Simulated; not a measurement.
A plane-wave DFT run (scalar-relativistic PAW potentials unless the input names others): input and command.

```yaml
crystal:
  lattice:
    - [-1.6945763589, 1.6945763589, 6.6671020659]
    - [1.6945763589, -1.6945763589, 6.6671020659]
    - [1.6945763589, 1.6945763589, -6.6671020659]
  atoms:
    - { symbol: na, position: [0.3235011979, 0.3235011979, 0.0] }
    - { symbol: Na, position: [0.6764988021, 0.6764988021, 0.0] }
    - { symbol: Hg, position: [0.0, 0.0, 0.0] }
    - { symbol: O, position: [0.148998233, 0.148998233, 0.0] }
    - { symbol: O, position: [0.851001767, 0.851001767, 0.0] }
basis:
  ecutwfc: 420
kpoints:
  mp_grid: { grid: [12, 12, 12] }
hamiltonian:
  xc: pbe
  dispersion: d3bj
scf:
  occupations: { method: gaussian, width: 0.02 }
  max_iter: 80
output:
  forces: true
  eigenvalues: true
  stress: true
```

```bash
dft run input.yaml --threads 1 --pin off --max-ram 2560MiB --backend cpu --events-out ev --progress --plain --runs-dir out
```

Q: Will this input run?

A: The program refuses it, because of an unknown element (crystal.atoms[0].symbol: "Na" → "na"). With the sound run's settings it is accepted.

Abridged log:
```
Error: YAML parse error: error: line 7 column 17: `na` is not an element symbol (H … Og, case-exact)
 --> <input>:7:17
  |
5 |     - [1.6945763589, 1.6945763589, -6.6671020659]
6 |   atoms:
7 |     - { symbol: na, position: [0.3235011979, 0.3235011979, 0.0] }
  |                 ^ `na` is not an element symbol (H … Og, case-exact)
8 |     - { symbol: Na, position: [0.6764988021, 0.6764988021, 0.0] }
9 |     - { symbol: Hg, position: [0.0, 0.0, 0.0] }
  |
```